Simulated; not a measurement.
# VS: one candidate structure

Where does VS go from the start given, structure listed in a database for this formula (Pnma, No. 62)?

Program: an electronic-structure code. Level of theory: DFT PBE, scalar-relativistic, plane waves, PAW. These are calculated values, not measurements.

## (1) Starting point

Symmetry: Pnma, No. 62, orthorhombic system. Conventional cell: a = 5.850 Å, b = 3.208 Å, c = 5.793 Å, α = 90.00°, β = 90.00°, γ = 90.00°. Around V (site symmetry m) lie 6 S at 2.33 to 2.51 Å. Around S (site symmetry m) lie 6 V at 2.33 to 2.51 Å.

As a file:

```cif
data_structure
_symmetry_space_group_name_H-M 'P 1'
_symmetry_Int_Tables_number 1
_cell_length_a 5.8497
_cell_length_b 3.2081
_cell_length_c 5.7928
_cell_angle_alpha 90.000
_cell_angle_beta 90.000
_cell_angle_gamma 90.000
_cell_volume 108.71
loop_
_atom_site_label
_atom_site_type_symbol
_atom_site_fract_x
_atom_site_fract_y
_atom_site_fract_z
_atom_site_occupancy
V1 V 0.98970 0.25000 0.80226 1
V2 V 0.48970 0.25000 0.69774 1
V3 V 0.51030 0.75000 0.30226 1
V4 V 0.01030 0.75000 0.19774 1
S1 S 0.71978 0.75000 0.92316 1
S2 S 0.28022 0.25000 0.07684 1
S3 S 0.78022 0.25000 0.42316 1
S4 S 0.21978 0.75000 0.57684 1
```

## (2) A first look at the start

Input file input.yaml:

```yaml
crystal:
  lattice:
    - [5.849744, 0.0, 0.0]
    - [0.0, 3.208094, 0.0]
    - [0.0, 0.0, 5.792848]
  atoms:
    - { symbol: V, position: [0.989696, 0.25, 0.802256], spin: 2.0 }
    - { symbol: V, position: [0.489696, 0.25, 0.697744], spin: 2.0 }
    - { symbol: V, position: [0.510304, 0.75, 0.302256], spin: 2.0 }
    - { symbol: V, position: [0.010304, 0.75, 0.197744], spin: 2.0 }
    - { symbol: S, position: [0.719776, 0.75, 0.923163] }
    - { symbol: S, position: [0.280224, 0.25, 0.076837] }
    - { symbol: S, position: [0.780224, 0.25, 0.423163] }
    - { symbol: S, position: [0.219776, 0.75, 0.576837] }
basis:
  ecutwfc: 420
kpoints:
  mp_grid: { grid: [4, 6, 4] }
hamiltonian:
  xc: pbe
scf:
  occupations: { method: gaussian, width: 0.1 }
  lower_state_search: "off"
output:
  forces: true
  stress: true
  eigenvalues: true
  populations: true
magnetization:
  spin_polarized: true
```

Command:

```bash
dft run input.yaml --threads 1 --pin off --max-ram 2560MiB --backend cpu --events-out ev --progress --plain --runs-dir out
```

Output, shortened:

```text
[...]
SCF converged after 20 iterations
Magnetization: 0.0000 μB (38.0000 up, 38.0000 down)
Absolute magnetization: 0.0000 μB (∫|ρ↑−ρ↓|, with the PAW one-centre terms)
Spin contamination: 0.0000 ħ² per cell (⟨S²⟩ above its minimum at these occupations)
[...]
Free energy (F): -15265.180593 eV
[...]
E sigma→0 (E₀):  -15265.160210 eV
Entropy (-TS):   -0.040765 eV (-5.096 meV/atom)
Fermi energy:    14.900467 eV
[...]
--- Forces (eV/Å), atoms counted from 1 ---
  atom   1  V     -0.05542712     0.00000000     0.10132083
  atom   2  V     -0.05542712     0.00000000    -0.10132083
  atom   3  V      0.05542712     0.00000000     0.10132083
[...]
  atom   7  S     -0.00138735     0.00000000    -0.00826254
  atom   8  S      0.00138735     0.00000000     0.00826254
[...]
--- Stress (GPa, compression-positive) ---
       -0.417355       0.000000       0.000000
        0.000000      -0.313797       0.000000
        0.000000       0.000000      -0.377409
  P = ⅓ Tr σ = -0.3695 GPa (-3.695 kbar)
--- Band table (eV; the first three rows and the last of 72) ---
[...]
--- Löwdin populations: 8 sites ---
  site symbol       q [e]    m [muB]
     0      V     12.5717     0.0000
     1      V     12.5717     0.0000
     2      V     12.5717     0.0000
     3      V     12.5717     0.0000
     4      S      6.2164    -0.0000
     5      S      6.2164    -0.0000
     6      S      6.2164    -0.0000
     7      S      6.2164    -0.0000
  spilling = 0.011153 (of n_electrons = 76.000000)
```


Per atom:

```csv
atom,Löwdin electrons
V1,12.57
V2,12.57
V3,12.57
V4,12.57
S5,6.22
S6,6.22
S7,6.22
S8,6.22
```

The Löwdin counts miss 0.85 of the 76 electrons, which the atomic orbitals do not span, so they are no charges.

Read-out: pressure -0.4 GPa, largest force 0.12 eV/Å, gap on this mesh none (metal). The gap decides the next run's mesh: 8×12×8 points.

(Continued in part 2 of 3.)

Time and hardware: 3 timed runs behind this (inputs of 8 atoms) took 65 s to 5.9 min of wall time each, on one thread of Arm Neoverse V1. Among them: PBE single point, 65 s; PBE cell relaxation, 5.9 min. Each time covers all that its run computed. The hosts were shared, so the times are rough. The program was a development build.
